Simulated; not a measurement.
Input and command of a calculation (plane waves; scalar-relativistic PAW potentials unless the input names others):

```yaml
crystal:
  lattice:
    - [-3.0759982064, 0.0, 0.0]
    - [-1.5379991032, -2.6638925888, 0.0]
    - [-0.7691533515, -0.4440708945, 10.096]
  atoms:
    - { symbol: Si, position: [0.2243532083, 0.2243532083, 0.65375] }
    - { symbol: Si, position: [0.3077032083, 0.3077032083, 0.15375] }
    - { symbol: Si, position: [0.5160115417, 0.5160115417, 0.90375] }
    - { symbol: Si, position: [0.5993615417, 0.5993615417, 0.40375] }
    - { symbol: C, position: [0.1922634583, 0.1922634583, 0.84625] }
    - { symbol: C, position: [0.2756134583, 0.2756134583, 0.34625] }
    - { symbol: C, position: [0.6506217917, 0.6506217917, 0.09625] }
    - { symbol: C, position: [0.5672717917, 0.5672717917, 0.59625] }
basis:
  ecutwfc: 420
kpoints:
  mp_grid: { grid: [10, 10, 3] }
hamiltonian:
  xc: lda
scf:
  occupations: { method: gaussian, width: 0.05 }
  mixing: { algorithm: anderson, beta: 0.001, ndim: 1 }
  max_iter: 75
output:
  forces: true
  eigenvalues: true
  stress: true
```

```bash
dft run input.yaml --threads 2 --pin off --max-ram 5120MiB --backend cpu --events-out ev --progress --plain --runs-dir out
```

Abridged log:
```
Pseudopotentials: kind: paw
Pseudopotential: Si, paw, valence charge 4, recommended cutoff 420 eV (normal)
Pseudopotential: C, paw, valence charge 4, recommended cutoff 420 eV (normal)
Functional definition: SPW92
Crystal: 8 atoms, lattice volume = 82.728 Å³
Basis set: ecut = 420 eV, 1611 PW (Γ)
Bands: 24, of which v1, the nominal top of the filled ones, is band 16 counted from 1 (15 counted from 0)
Symmetry: 2 space group operations
Space group: Cm (ITA 8), of the structure as read, at distance tolerance 4.4e-5 Å
k-points: 86 of 300 (time reversal used)
Initial density: superposition of atomic densities (neutral atoms: chi_scale 0, normalization atom), corrected by the library's trained network
Initial wavefunctions: pseudopotential atomic-orbital guess
Functional: x = slater, c = lda
SCF iter   1: F=—  HF=-3407.690036 eV  |F-HF|=—  |Δ(HF+E_count)|=         —  Δρ=7.80e-3  dr2=5.63e-2  ethr=1.77e-3  ⟨swp⟩=6.2  Hψ=11707  notcnv=0  defer=10
SCF iter   2: F=—  HF=-3407.690510 eV  |F-HF|=—  |Δ(HF+E_count)|=   4.75e-4  Δρ=7.64e-3  dr2=5.47e-2  ethr=1.76e-4  ⟨swp⟩=1.0  Hψ=2753  notcnv=0  defer=58
SCF iter   3: F=—  HF=-3407.690484 eV  |F-HF|=—  |Δ(HF+E_count)|=   2.60e-5  Δρ=7.62e-3  dr2=5.44e-2  ethr=1.71e-4  ⟨swp⟩=1.0  Hψ=1827  notcnv=0  defer=12
automatic band count: iteration 3 solves 23 bands in place of 24: the levels show a gap, and the empty bands left out lie too high to hold charge; the band table lists the bands solved (type scf.n_extra_bands for more)
SCF iter   4: F=—  HF=-3407.690441 eV  |F-HF|=—  |Δ(HF+E_count)|=   4.33e-5  Δρ=7.61e-3  dr2=5.42e-2  ethr=1.70e-4  ⟨swp⟩=1.0  Hψ=1827  notcnv=0  defer=12
SCF iter   5: F=—  HF=-3407.690397 eV  |F-HF|=—  |Δ(HF+E_count)|=   4.44e-5  Δρ=7.60e-3  dr2=5.41e-2  ethr=1.70e-4  ⟨swp⟩=1.0  Hψ=1827  notcnv=0  defer=12
SCF iter   6: F=—  HF=-3407.690354 eV  |F-HF|=—  |Δ(HF+E_count)|=   4.29e-5  Δρ=7.59e-3  dr2=5.39e-2  ethr=1.69e-4  ⟨swp⟩=1.0  Hψ=1827  notcnv=0  defer=12
SCF iter   7: F=—  HF=-3407.690310 eV  |F-HF|=—  |Δ(HF+E_count)|=   4.32e-5  Δρ=7.58e-3  dr2=5.38e-2  ethr=1.69e-4  ⟨swp⟩=1.0  Hψ=1827  notcnv=0  defer=12
SCF iter   8: F=—  HF=-3407.690267 eV  |F-HF|=—  |Δ(HF+E_count)|=   4.32e-5  Δρ=7.57e-3  dr2=5.36e-2  ethr=1.68e-4  ⟨swp⟩=1.0  Hψ=1827  notcnv=0  defer=12
   ...
SCF iter  30: F=—  HF=-3407.689351 eV  |F-HF|=—  |Δ(HF+E_count)|=   3.93e-5  Δρ=7.36e-3  dr2=5.05e-2  ethr=1.58e-4  ⟨swp⟩=1.0  Hψ=1827  notcnv=0  defer=12
SCF iter  31: F=—  HF=-3407.689229 eV  |F-HF|=—  |Δ(HF+E_count)|=   1.22e-4  Δρ=7.36e-3  dr2=5.03e-2  ethr=3.13e-6  ⟨swp⟩=5.8  Hψ=11953  notcnv=0
Mixer restart at iter 31: flushing history
automatic band count: iteration 31 solves 24 bands in place of 23: the mixing has stalled, and the SCF is to minimise its free energy, so it keeps every band
iteration 31: the SCF's residuals had fallen too slowly under its mixing. It goes on by minimising its free energy, and can end on another state than longer mixing would; under `scf.algorithm: density_mixing` no SCF does so, but by `scf.convergence.dm_fallback`
SCF iter  32: F=—  HF=-3407.679875 eV  |F-HF|=—  |Δ(HF+E_count)|=   9.35e-3  Δρ=4.42e-3  dr2=1.86e-2  ethr=3.13e-6  ⟨swp⟩=7.1  Hψ=19392  notcnv=0
SCF iter  33: F=—  HF=-3407.674638 eV  |F-HF|=—  |Δ(HF+E_count)|=   5.24e-3  Δρ=9.53e-4  dr2=3.53e-3  ethr=3.13e-6  ⟨swp⟩=5.8  Hψ=11795  notcnv=0
SCF iter  34: F=—  HF=-3407.673959 eV  |F-HF|=—  |Δ(HF+E_count)|=   6.79e-4  Δρ=2.14e-4  dr2=4.56e-5  ethr=3.13e-6  ⟨swp⟩=5.6  Hψ=11596  notcnv=0
SCF iter  35: F=—  HF=-3407.673945 eV  |F-HF|=—  |Δ(HF+E_count)|=   1.46e-5  Δρ=3.60e-5  dr2=1.15e-6  ethr=1.42e-7  ⟨swp⟩=3.1  Hψ=7345  notcnv=0
SCF iter  36: F=-3407.673944 eV  HF=-3407.673944 eV  |F-HF|=3.43e-9  |Δ(HF+E_count)|=   3.44e-7  Δρ=2.70e-6  dr2=4.87e-9  ethr=3.13e-10  ⟨swp⟩=3.7  Hψ=7852  notcnv=0
SCF iter  37: F=-3407.673944 eV  HF=-3407.673944 eV  |F-HF|=3.43e-9  |Δ(HF+E_count)|=  3.18e-12  Δρ=2.70e-6  dr2=4.87e-9  ethr=1.52e-11  ⟨swp⟩=2.0  Hψ=7721  notcnv=0
SCF 1 converged in 37 iterations: F = -3407.673944 eV  dr2 = 4.87e-9
SCF converged after 37 iterations
Free energy (F): -3407.673944 eV
Harris-Foulkes:  -3407.673944 eV  (|F-HF|=3.43e-9)
Internal energy: -3407.673944 eV  (E = F + TS)
E sigma→0 (E₀):  -3407.673944 eV
Fermi energy:    10.352599 eV
--- Forces (eV/Å), atoms counted from 1 ---
  atom   1  Si    -0.04335403    -0.02503046     0.60060203
  atom   2  Si     0.26346612     0.15211223     0.92346769
  atom   3  Si    -1.70960933    -0.98704341     0.66740900
  atom   4  Si     0.01854115     0.01070474     0.60414029
  atom   5  C      0.13156319     0.07595805    -0.81497714
  atom   6  C      0.11159075     0.06442695    -0.55313472
  atom   7  C      1.21904026     0.70381322    -0.77665095
  atom   8  C      0.00877205     0.00506455    -0.65087135
--- Stress (GPa, compression-positive) ---
       -6.687658      -3.295297       7.111643
       -3.295297      -2.882577       4.105909
        7.111643       4.105909      -4.792535
  P = ⅓ Tr σ = -4.7876 GPa (-47.876 kbar)
```

One setting here is unusual or wrong in general: mixing far too weak (scf.mixing: not typed → {"algorithm": "anderson", "beta": 0.001, "ndim": 1}). For this cell it did little harm to the result: the run converged in 37 SCF iterations (reference: 6) with an energy at zero smearing within 0.01 meV/atom of the reference's, pressure -4.79 GPa, largest force 2.084 eV/Å, gap on the mesh 1.03 eV. A reference run from the same start on usual settings converged with pressure -4.79 GPa, largest force 2.084 eV/Å, gap on the mesh 1.03 eV.

The run took 35 s on 2 threads of Intel(R) Xeon(R) Platinum 8488C (Sapphire Rapids), with other jobs on the host, peak memory 0.62 GiB.